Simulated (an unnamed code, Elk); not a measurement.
## Field gradients against strain in CdTe

```
CELL_PARAMETERS angstrom
0.00000 3.28211 3.28211
3.28211 0.00000 3.28211
3.28211 3.28211 0.00000
ATOMIC_POSITIONS crystal
Cd 0.00000 0.00000 0.00000
Te 0.75000 0.75000 0.75000
```

Atoms are numbered in the order listed.

Structure from Materials Project entry mp-406 (possibly hypothetical), not relaxed further.

Level of theory: Elk 11.2.3 with local patches, DFT, PBE, all-electron APW+lo, Dirac cores, scalar-relativistic bands.

Settings: a Γ-centred 7×7×7 k mesh, Fermi–Dirac smearing of 0.0272 eV, R·Kmax = 8 on the mean sphere radius, lmax = 10, no spin polarisation; the unnamed code's LAPW agrees with Elk's plain run of this crystal within 0.15 eV in the gap (where the two part, Elk's levels and gaps are left out).

The strain is applied along the Cartesian axes of the cell as listed (the other components stay zero). Fractional coordinates are held (clamped ions).

The columns are Cartesian components of the electric field gradient at the nuclei, in 10²¹ V/m².

Spin–orbit coupling is left out, which moves gradients at and beside heavy atoms by some per cent and at worst by a factor of two.

Only quantities that a quadratic follows smoothly over the whole series are listed; rougher ones are left out.

```
    εzz  Vzz at Cd1  Vzz at Te2
-0.0300        0.83       -1.70
-0.0200        0.55       -1.14
-0.0100        0.27       -0.57
 0.0000        0.00        0.00
 0.0300       -0.77        1.73
```

Fit the series and give the gradient–strain slopes.

Least-squares fits y = p0 + p1 x + p2 x² to the rows give Vzz at Cd1: p1 = -26.7, p2 = 33; Vzz at Te2: p1 = 57.2, p2 = 17. The slopes p1 are in 10²¹ V/m² per unit strain, for clamped ions.

One run, at εzz = 0.0200, is withheld. Predict its row.

The fits give -0.52, 1.15; the run gave -0.52, 1.15.

Wall times with 2 atoms in the input: unnamed code, 16 s, on one thread of Arm Neoverse N1 or Intel Xeon Platinum 8488C (Sapphire Rapids), where recorded. Some hosts were shared, and the unnamed code was a development build.
